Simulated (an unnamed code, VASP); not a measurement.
This is a calculation of CuO (Tenorite) for the unnamed code.

Contents of input.yaml:

```yaml
crystal:
  lattice:
    - [2.360177936, -1.7247473506, 0.0]
    - [2.360177936, 1.7247473506, 0.0]
    - [-0.8662535568, 0.0, 5.0929435705]
  atoms:
    - { symbol: Cu, position: [0.4968, 0.0032, 0.5] }
    - { symbol: Cu, position: [0.0032, 0.4968, 0.0] }
    - { symbol: O, position: [0.4056, 0.5714, 0.7537] }
    - { symbol: O, position: [0.5714, 0.4056, 0.2537] }
hamiltonian:
  xc: r2scan
  pseudopotentials: { kind: paw }
kpoints:
  mp_grid: { grid: [10, 10, 5] }
scf:
  occupations: { method: fermi_dirac, width: 0.05 }
output:
  forces: true
  stress: true
  eigenvalues: true
```

Potentials or basis: unnamed-code PAW.

Run with:

```bash
$ dft run input.yaml --threads 2 --pin off --max-ram 5632MiB --backend cpu --events-out ev --progress --plain --runs-dir out
```

Set up the same calculation for VASP 6.6.1. Potentials there: VASP PAW PBE potentials, release 64 (Cu, O).

As run (the cutoff follows the program's own potentials):

POSCAR

```
CuO
1.0
    2.3601779360     -1.7247473506      0.0000000000
    2.3601779360      1.7247473506      0.0000000000
   -0.8662535568      0.0000000000      5.0929435705
Cu O
2 2
Direct
    0.4968000000      0.0032000000      0.5000000000
    0.0032000000      0.4968000000      0.0000000000
    0.4056000000      0.5714000000      0.7537000000
    0.5714000000      0.4056000000      0.2537000000
```

INCAR.step1

```
PREC     = Accurate       # precision mode
ENCUT    = 520            # plane-wave cutoff, eV
ISMEAR   = -1             # smearing method
SIGMA    = 0.05           # smearing width, eV
LREAL    = False          # projectors in reciprocal space
LASPH    = True           # aspherical terms in the spheres
NELM     = 60             # most SCF steps
NBANDS   = 25             # bands
GGA      = PE             # functional
ALGO     = Normal         # electronic algorithm
EDIFF    = 1E-4           # SCF threshold, eV
LWAVE    = True           # write WAVECAR
LCHARG   = False          # write CHGCAR
```

INCAR.step2

```
PREC     = Accurate       # precision mode
ENCUT    = 520            # plane-wave cutoff, eV
EDIFF    = 1E-6           # SCF threshold, eV
ISMEAR   = -1             # smearing method
SIGMA    = 0.05           # smearing width, eV
LREAL    = False          # projectors in reciprocal space
LASPH    = True           # aspherical terms in the spheres
NELM     = 60             # most SCF steps
ALGO     = Normal         # electronic algorithm
ISIF     = 2              # what is computed and relaxed
LWAVE    = False          # write WAVECAR
LCHARG   = True           # write CHGCAR
METAGGA  = R2SCAN         # meta-GGA
LMIXTAU  = True         
LELF     = True           # ELF
LVHAR    = True         
NBANDS   = 25             # bands
ISTART   = 1
```

KPOINTS

```
regular mesh
0
Gamma
  10 10 5
```

Potentials or basis: VASP PAW PBE potentials, release 64 (Cu, O).

The run is started by

```bash
$ cat potpaw_PBE.64/Cu/POTCAR potpaw_PBE.64/O/POTCAR > POTCAR
$ cp INCAR.step1 INCAR
$ mpirun -np 1 vasp_std > vasp.out
$ cp INCAR.step2 INCAR
$ mpirun -np 1 vasp_std > vasp.out
```

Both were run:

|  | VASP | unnamed code | unnamed code less VASP |
| --- | --- | --- | --- |
| gap on the k mesh at the Fermi level (eV) | none | none | - |
| pressure (GPa) | -3.8 | -4.7 | -0.91 |
| largest component of the traceless stress (GPa) | 1.98 | 2.34 | +0.359 |
| rms of the force components (eV/Å) | 0.413 | 0.404 | -0.0092 |

Atom by atom the forces differ by 0.024 eV/Å (rms over components). A gap of «none» marks a metal or a gap that the smearing closes. The two sets of potentials don't hold the same shells in valence.

Caveats: the run has no spin polarisation; semilocal functionals often make such compounds metallic where correlation or magnetic order opens a gap, which also shifts bond lengths; the PAW data sets were made with another functional, which shifts forces and pressure a little (VASP); the PAW data sets come from PBE, with cores solved anew for the run's functional, which leaves a small shift of forces and pressure (unnamed code).

Run times:

|  | unnamed code | VASP |
| --- | --- | --- |
| wall time | 29 s | not given |
| run on | 2 threads | 1 core |
| processor | Intel Xeon at 2.5 GHz (Skylake/Cascade Lake) | Intel Xeon 6975P-C (Granite Rapids) |
| launch command | `dft run input.yaml --threads 2 --pin off --max-ram 5632MiB --backend cpu --events-out ev --progress --plain --runs-dir out` | `mpirun -np 1 vasp_std > vasp.out` |

Each run was timed once on a shared host, so it is rough. A run may also have computed things that aren't shown. The unnamed code was a development build.
